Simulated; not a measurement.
# LaBi (Fm-3m): reference runs

Aim: a first look at LaBi with PBEsol, on the cell as given and on a disturbed one.

All numbers are computed with an electronic-structure code; they aren't measurements. Logs are shortened: lines on timing, memory, paths and dates and some standing lists are left out, and cuts for length are marked.

**What was measured.**

“Tuning the electronic and the crystalline structure of LaBi by pressure”, 2016, arxiv:1607.03560 reports, for a powder of LaBi: bulk modulus 52 ± 1 GPa.

The runs below are set against these values where they give the same quantity.

**1. The structure**

It takes space group Fm-3m (No. 225, cubic). Conventional cell: a = 6.565 Å, b = 6.565 Å, c = 6.565 Å, α = 90.00°, β = 90.00°, γ = 90.00°. Around Bi (site symmetry m-3m) lie 6 La at 3.28 Å. La (site symmetry m-3m) is surrounded by 6 Bi at 3.28 Å.

**2. Single point, PBEsol**

Input file input.yaml:

```yaml
crystal:
  lattice:
    - [0.0, 3.2825, 3.2825]
    - [3.2825, 0.0, 3.2825]
    - [3.2825, 3.2825, 0.0]
  atoms:
    - { symbol: Bi, position: [0.5, 0.5, 0.5] }
    - { symbol: La, position: [0.0, 0.0, 0.0] }
kpoints:
  mp_grid: { grid: [7, 7, 7] }
scf:
  occupations: { method: fermi_dirac, width: 0.05 }
hamiltonian:
  xc: pbesol
  pseudopotentials: { kind: all_electron, lapw: { basis_error: 0.001 } }
output:
  forces: true
  stress: true
  eigenvalues: true
  populations: true
```

Potentials or basis: all-electron LAPW, scalar-relativistic.

Command:

```
$ dft run input.yaml --threads 2 --pin off --max-ram 6144MiB --backend cpu --events-out ev --progress --plain --runs-dir out
```

Standard output:

```text
Warning: RAYON_NUM_THREADS=2 ignored (pool sized by the plan → 2); use --threads N
Bi: projections on atomic orbitals take those of the free atom 1s2 2s2 2p6 3s2 3p6 3d10 4s2 4p6 4d10 4f14 5s2 5p6 5d10 6s2 6p3, of charge +0.00 (hamiltonian.pseudopotentials.projection_atoms)
La: projections on atomic orbitals take those of the free atom 1s2 2s2 2p6 3s2 3p6 3d10 4s2 4p6 4d10 4f0 5s2 5p6 5d1 6s2, of charge +0.00 (hamiltonian.pseudopotentials.projection_atoms)
LAPW: plane waves up to 6.561 Å⁻¹, error target 1.0e-3 eV per atom; small_component_spin mean_spin; La in spheres of 1.585 Å, 29 of its electrons in bands, Dirac shells []; Bi in spheres of 1.698 Å, 37 of its electrons in bands, Dirac shells [] (how accurate: hamiltonian.pseudopotentials.lapw.basis_error, Limitations)
Engine: dft, aarch64-unknown-linux-gnu
Pseudopotentials: kind: all_electron
Pseudopotential: Bi, LAPW, valence charge 37, lapw/all_electron/scalar/gaussian/Bi, Koelling and Harmon's equation, gaussian nucleus
Pseudopotential: La, LAPW, valence charge 29, lapw/all_electron/scalar/gaussian/La, Koelling and Harmon's equation, gaussian nucleus
Functional definition: PBEsol
  exchange = pbesol_x
  correlation = pbesol_c
Crystal: 2 atoms, lattice volume = 70.737 Å³
Basis set: ecut = 164.03005786168717 eV, 331 PW (Γ), exchange–correlation at level 2
Bands: 40, of which v1, the nominal top of the filled ones, is band 33 counted from 1 (32 counted from 0)
Symmetry: 48 space group operations
Space group: Fm-3m (ITA 225), of the structure as read, at distance tolerance 4.1e-5 Å
k-points: 20 of 343
Non-local potential: Bi, projectors of the file, none
Non-local potential: La, projectors of the file, none
Initial density: superposition of atomic densities (chi_scale 0.1, normalization cell, long waves kept (reshape's long-wave potential 0.00 eV rms))
Initial wavefunctions: plane waves of lowest kinetic energy (no species holds an atomic orbital)
Functional: x = pbesol(κ = 0.804, μ = 0.12345679012345678), c = pbesol(β = 0.046)
iter 1 solved again at ethr=3.21e-4 eV; its pass at ethr=1.00e-1 eV (dr2=2.12e-1 eV) is discarded
SCF iter   1: F=—  HF=-816573.033701 eV  |F-HF|=—  |Δ(HF+E_count)|=         —  Δρ=1.26e-2  dr2=2.12e-1  ethr=3.21e-4  ⟨swp⟩=2.1  Hψ=4886  notcnv=0
preconditioner: auto → none  [insulator: Δε(μ)=0.340 eV  Ē_g=16.088 eV  σ=0.050 eV  W_gap=0.82  n_scr=14 (ndim 8)  ℏωp=21.6 eV  f_vac=0.014  D(μ)=0.30/eV (n_scr^D=0)  ε∞_Penn≈2.8]
SCF iter   2: F=—  HF=-816572.995507 eV  |F-HF|=—  |Δ(HF+E_count)|=   3.82e-2  Δρ=5.11e-3  dr2=2.87e-2  ethr=3.21e-4  ⟨swp⟩=2.0  Hψ=2527  notcnv=0
iter 3 solved again at ethr=2.61e-6 eV; its pass at ethr=4.35e-5 eV (dr2=1.72e-3 eV) is discarded
SCF iter   3: F=—  HF=-816572.995762 eV  |F-HF|=—  |Δ(HF+E_count)|=   2.55e-4  Δρ=1.09e-3  dr2=1.72e-3  ethr=2.61e-6  ⟨swp⟩=2.0  Hψ=4174  notcnv=0
SCF iter   4: F=—  HF=-816572.995746 eV  |F-HF|=—  |Δ(HF+E_count)|=         —  Δρ=2.55e-4  dr2=8.14e-5  ethr=2.60e-6  ⟨swp⟩=2.0  Hψ=2523  notcnv=0
the basis was enlarged: its passes take 107.4 KiB over the memory plan, 2 of 2 planned eigensolver slots
SCF iter   5: F=—  HF=-816572.995663 eV  |F-HF|=—  |Δ(HF+E_count)|=   8.28e-5  Δρ=6.76e-5  dr2=4.21e-6  ethr=1.23e-7  ⟨swp⟩=2.9  Hψ=2559  notcnv=0
SCF iter   6: F=—  HF=-816572.995665 eV  |F-HF|=—  |Δ(HF+E_count)|=   2.62e-6  Δρ=1.63e-5  dr2=1.48e-7  ethr=6.39e-9  ⟨swp⟩=2.1  Hψ=2526  notcnv=0
SCF iter   7: F=-816572.995666 eV  HF=-816572.995666 eV  |F-HF|=2.67e-8  |Δ(HF+E_count)|=   2.74e-7  Δρ=5.30e-6  dr2=2.00e-8  ethr=2.23e-10  ⟨swp⟩=3.0  Hψ=2585  notcnv=0
SCF 1 converged in 7 iterations: F = -816572.995666 eV  dr2 = 2.00e-8
SCF converged after 7 iterations
Free energy (F): -816572.995666 eV
Harris-Foulkes:  -816572.995666 eV  (|F-HF|=2.67e-8)
Internal energy: -816572.993000 eV  (E = F + TS)
E sigma→0 (E₀):  -816572.994333 eV
Entropy (-TS):   -0.002665 eV (-1.333 meV/atom)
Fermi energy:    13.476909 eV
--- Per-component energies (eV) ---
  E_band       = -5065.897965
  E_kinetic    = 924503.688731
  E_xc         = -16111.328483
  E_electrostatic = -1724965.353248  (all electrons and nuclei)
  E_smearing   = -0.002665  (= −TS)
  E_closure    = 0.000000  (closes the sum)
  E_atoms      = -816561.274267  (free atoms, spherical and without spin; not in F)
  Σ components = -816572.995666   (vs F -816572.995666, Δ=0.00e0)
  Basis errors (estimates in eV, not in F): energy 3.7e-4 per atom: plane waves 3.3e-4 (1.8e-4 summed), levels above the bands 1.0e-20, relativity 8.4e-9, radial functions 4.2e-5, core shells 1.1e-9; eigenvalues (radial functions only) 9.7e-7; not estimated: angular momenta, meshes, grids; target (lapw.basis_error) 1.0e-3; muffin-tin radii La 1.585 Å, Bi 1.698 Å
--- Forces (eV/Å), atoms counted from 1 ---
  atom   1  Bi     0.00000000    -0.00000000     0.00000000
  atom   2  La    -0.00000000     0.00000000    -0.00000000
  max |Σ_I F_I| component: 3.29e-31 eV/Å
--- Stress (GPa, compression-positive) ---
       -0.146366       0.000000      -0.000000
        0.000000      -0.146366      -0.000000
       -0.000000      -0.000000      -0.146366
  P = ⅓ Tr σ = -0.1464 GPa (-1.464 kbar)
--- Band table (eV; the first three rows and the last of 20) ---
  k-point 0: bands = ["-245.6115", "-179.2985", "-179.2985", "-179.2985", "-138.4706", "-133.6147", "-133.6147", "-133.6147", "-133.6135", "-133.6135", "-133.6135", "-133.6120", "-83.4544", "-83.4544", "-83.4544", "-83.4313", "-83.4313", "-76.6686", "-76.6686", "-76.6686", "-19.1429", "-8.1188", "-8.1188", "-8.0659", "-8.0659", "-8.0659", "-2.7618", "-2.7618", "-2.7618", "3.0471", "13.7836", "13.7836", "13.7836", "14.7416", "14.7416", "14.7416", "15.2824", "15.5500", "15.5500", "15.6549"]
  k-point 1: bands = ["-245.6115", "-179.2985", "-179.2985", "-179.2985", "-138.4706", "-133.6147", "-133.6147", "-133.6147", "-133.6135", "-133.6135", "-133.6135", "-133.6120", "-83.4544", "-83.4544", "-83.4544", "-83.4313", "-83.4313", "-76.6686", "-76.6686", "-76.6686", "-19.1397", "-8.1223", "-8.1223", "-8.0658", "-8.0648", "-8.0648", "-2.8331", "-2.7548", "-2.7548", "3.2342", "12.6637", "13.1853", "13.1853", "14.7501", "14.9426", "14.9426", "15.4558", "15.5634", "15.5634", "15.6571"]
  k-point 2: bands = ["-245.6115", "-179.2985", "-179.2985", "-179.2985", "-138.4706", "-133.6147", "-133.6147", "-133.6147", "-133.6135", "-133.6135", "-133.6135", "-133.6120", "-83.4544", "-83.4544", "-83.4544", "-83.4313", "-83.4313", "-76.6686", "-76.6686", "-76.6686", "-19.1327", "-8.1305", "-8.1305", "-8.0657", "-8.0621", "-8.0621", "-2.9834", "-2.7391", "-2.7391", "3.6729", "11.2120", "12.3872", "12.3872", "14.8652", "15.2672", "15.2672", "15.5796", "15.5796", "15.5865", "15.6621"]
  k-point 19: bands = ["-245.6115", "-179.2985", "-179.2985", "-179.2985", "-138.4706", "-133.6147", "-133.6147", "-133.6147", "-133.6135", "-133.6135", "-133.6135", "-133.6120", "-83.4544", "-83.4544", "-83.4544", "-83.4313", "-83.4313", "-76.6686", "-76.6686", "-76.6686", "-19.1233", "-8.1288", "-8.1105", "-8.0639", "-8.0608", "-8.0548", "-2.9351", "-2.9252", "-2.8155", "3.7471", "11.5193", "12.0162", "12.2380", "14.9370", "15.2548", "15.4743", "15.5029", "15.5667", "15.6180", "15.6501"]
--- Löwdin populations: 2 sites ---
  site symbol       q [e]
     0     Bi     83.3373
     1     La     56.6379
  spilling = 0.000177 (of n_electrons = 140.000000)
```

Run time: 3.3 s. Hardware: 2 threads of Arm Neoverse V2, shared host; peak memory 0.3 GiB.

What came out:

| Property | Result |
| --- | --- |
| Free energy | -816572.9957 eV |
| Pressure | -0.1 GPa |
| Band gap on the k mesh | none (metal or under the smearing width) |
| Loewdin charges | Bi -0.34; La +0.36 e |

Levels at points of the mesh, in eV from the Fermi level:
| k point | band 30 | band 31 | band 32 | band 33 | band 34 | band 35 | band 36 | band 37 |
| --- | --- | --- | --- | --- | --- | --- | --- | --- |
| (0.00, 0.00, 0.00) | -10.43 | 0.31 | 0.31 | 0.31 | 1.26 | 1.26 | 1.26 | 1.81 |

Caveat: spin-orbit coupling is left out, which moves the levels of the heavy elements.

**3. Equation of state, PBEsol**

Potentials or basis: all-electron LAPW, scalar-relativistic.

This step only gathers the single runs of the series.

Results:

```yaml
Equilibrium_volume: 35.27 Å³/atom
Bulk_modulus: 53 GPa
Pressure_derivative_of_the_bulk_modulus: 4.3
```

Energy against volume, from the lowest point:
```tsv
volume (Å³/atom)	energy (meV/atom)
33.246	21.22
33.954	8.63
34.661	1.74
35.368	0.00
36.076	2.88
36.783	9.91
37.490	20.68
```

Caveat: spin-orbit coupling is left out, which moves the levels of the heavy elements.

**4. Single point, PBEsol (atoms moved at random, drawn with an rms of 0.05 Å)**

input.yaml, as its differences from that of step 2:

```diff
@@ -6,4 +6,4 @@
   atoms:
-    - { symbol: Bi, position: [0.5, 0.5, 0.5] }
-    - { symbol: La, position: [0.0, 0.0, 0.0] }
+    - { symbol: Bi, position: [0.498892, 0.504286, 0.478635] }
+    - { symbol: La, position: [0.004379, 0.004276, -0.003459] }
 kpoints:
```

Command:

```
$ dft run input.yaml --threads 2 --pin off --max-ram 6144MiB --backend cpu --events-out ev --progress --plain --runs-dir out
```

Run time: 50 s. Hardware: 2 threads of Arm Neoverse V2, shared host; peak memory 0.67 GiB.

The run converged. Its results:

```
Free energy            : -816572.9783 eV
Pressure               : 0.0 GPa
Largest force          : 0.349 eV/Å
Band gap on the k mesh : none (metal or under the smearing width)
Loewdin charges        : Bi -0.34; La +0.36 e
```

Forces on the atoms (eV/Å):
```
Bi   0.208  0.273  0.063
La  -0.208 -0.273 -0.063
```

Stress tensor (GPa, compression positive):
```
 0.00 -0.11 -0.03
-0.11  0.14 -0.03
-0.03 -0.03 -0.18
```

Levels at points of the mesh, in eV from the Fermi level:
| k point | band 29 | band 30 | band 31 | band 32 | band 33 | band 34 | band 35 | band 36 | band 37 | band 38 |
| --- | --- | --- | --- | --- | --- | --- | --- | --- | --- | --- |
| (0.00, 0.00, 0.00) | -16.27 | -10.47 | 0.22 | 0.23 | 0.24 | 1.23 | 1.25 | 1.27 | 1.77 | 2.04 |

Caveat: spin-orbit coupling is left out, which moves the levels of the heavy elements.

**5. Summary**

| task | cell | cutoff (eV) | basis error allowed | gap on the mesh (eV) | pressure (GPa) |
| --- | --- | --- | --- | --- | --- |
| single point | as given | 164 | 0.001 eV/atom | none | -0.1 |
| equation of state | as given | - | 0.0005 eV/atom | - | - |
| single point | atoms moved at random, drawn with an rms of 0.05 Å | 173 | 0.001 eV/atom | none | 0.0 |

Alike in all rows: level PBEsol; potentials or basis all-electron LAPW, scalar-relativistic; no spin polarisation; k mesh 7 × 7 × 7; smearing fermi-dirac 0.05 eV.

Caveats: spin-orbit coupling is left out, which moves the levels of the heavy elements.

Compare energies only between runs with the same functional and basis.

**6. Comparison with measurements**

Step 3. Against the measured bulk modulus of LaBi, 52 GPa (powder; “Tuning the electronic and the crystalline structure of LaBi by pressure”, 2016, arxiv:1607.03560), the calculated 53 GPa is off by +1.7 %. The fit is for a static lattice scaled at fixed shape and fixed fractional positions.
